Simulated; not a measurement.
# AlP: the cost of one run

Program: an electronic-structure code. Level of theory: DFT PBEsol, scalar-relativistic, plane waves, PAW. These are calculated values, not measurements.

The COD entry's cell or inner coordinates are ideal or old and differ from later refinements, so a difference from it is no clean test against experiment.

**1. The starting structure**

Symmetry: F-43m, No. 216, cubic system. Conventional cell: a = 5.451 Å, b = 5.451 Å, c = 5.451 Å, α = 90.00°, β = 90.00°, γ = 90.00°. Around Al (site symmetry -43m) lie 4 P at 2.36 Å. Around P (site symmetry -43m) lie 4 Al at 2.36 Å.

Structure file:

```cif
data_structure
_symmetry_space_group_name_H-M 'P 1'
_symmetry_Int_Tables_number 1
_cell_length_a 3.8544
_cell_length_b 3.8544
_cell_length_c 3.8544
_cell_angle_alpha 60.000
_cell_angle_beta 60.000
_cell_angle_gamma 60.000
_cell_volume 40.49
loop_
_atom_site_label
_atom_site_type_symbol
_atom_site_fract_x
_atom_site_fract_y
_atom_site_fract_z
_atom_site_occupancy
Al1 Al 0.00000 0.00000 0.00000 1
P1 P 0.75000 0.75000 0.75000 1
```

No relaxation comes first: the listed cell is the starting point.

**2. The reference cell**

The reference gives a free energy of -1265.7332 eV, pressure 0.95 GPa, largest force 0.000 eV/Å and gap on the mesh 1.43 eV. It was computed beforehand with the settings of the runs below.

**3. The scan: a strain scan**

The cell is strained by ε times the Voigt pattern (1, 0, 0, 0, 0, 0) (xx, yy, zz, yz, xz, xy; engineering shear), with fractional coordinates fixed (clamped ions). The stress on the pattern is the sum of the stress components weighted by it, tension positive.

**4. ε = -0.1000**

Contents of input.yaml:

```yaml
crystal:
  lattice:
    - [0.0, 2.7255, 2.7255]
    - [2.45295, 0.0, 2.7255]
    - [2.45295, 2.7255, 0.0]
  atoms:
    - { symbol: Al, position: [0.0, 0.0, 0.0] }
    - { symbol: P, position: [0.75, 0.75, 0.75] }
basis:
  ecutwfc: 420
kpoints:
  mp_grid: { grid: [8, 8, 8] }
hamiltonian:
  xc: pbesol
scf:
  occupations: { method: gaussian, width: 0.05 }
output:
  forces: true
  stress: true
  eigenvalues: true
```

Started as:

```console
$ dft run input.yaml --threads 1 --pin off --max-ram 1228MiB --backend cpu --events-out ev --progress --plain --runs-dir out
```

Q: Estimate wall time and peak memory on 1 thread of an x86-64 CPU, shared host.

About 1.1 s, with a peak of 0.33 GiB.
